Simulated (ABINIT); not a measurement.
Here is an ABINIT 10.8.3 (patched build) calculation.

run.abi

```
ndtset 7
getwfk -1
scalecart1 3*0.9795861087
scalecart2 3*0.9864848297
scalecart3 3*0.9932883884
scalecart4 3*1.0000000000
scalecart5 3*1.0066227096
scalecart6 3*1.0131594038
scalecart7 3*1.0196128224

pp_dirpath "./"
pseudos "Te.GGA_PBE-JTH.xml, In.GGA_PBE-JTH.xml"

acell 4.3557777721 4.3557777721 4.3557777721 Angstrom
rprim
     0.0000000000     0.7071067812     0.7071067812
     0.7071067812     0.0000000000     0.7071067812
     0.7071067812     0.7071067812     0.0000000000
ntypat 2
znucl 52 49
natom 2
typat 1 2
xred
     0.5000000000     0.5000000000     0.5000000000
     0.0000000000     0.0000000000     0.0000000000

ecut 462.593566 eV
pawecutdg 34.0

kptopt 1
ngkpt 8 8 8
nshiftk 1
shiftk 0.0 0.0 0.0

ixc 14
vdw_xc 6

nband 14
occopt 3
tsmear 0.00183747

nstep 100
tolvrs 1.0e-9

iomode 3
prtwf 1
prtden 0
prteig 0
prtebands 0
enunit 2
```

Potentials or basis: JTH PAW PBE v2.0.

Launch:

```console
$ abinit run.abi > log 2>&1
```

Question: Estimate the pressure derivative of the bulk modulus.

Answer: 3.9 (rough: it moves with the points fitted).

Question: Estimate the equilibrium volume.

Answer: 30.67 Å³/atom.

Question: What does it give for the bulk modulus?

Answer: 45 GPa.

Energy against volume, from the lowest point:
| volume (Å³/atom) | energy (meV/atom) |
| --- | --- |
| 27.465 | 56.00 |
| 28.049 | 35.87 |
| 28.634 | 20.99 |
| 29.218 | 10.13 |
| 29.802 | 3.23 |
| 30.387 | 0.00 |
| 30.971 | 0.12 |

Caveat: the cutoff is too short for stress, so the log's stress isn't used; pressures at fixed basis lie under the slope of the energies; the PAW data sets were made with another functional, which shifts forces and pressure a little. The run has no spin-orbit coupling, so splittings on Te are missing.

Run time: the revPBE+D3 equation of state behind this (2 atoms in its input) took 1.8 min of wall time on one thread of Arm Neoverse V1. The host was shared with other jobs, which can slow a run.
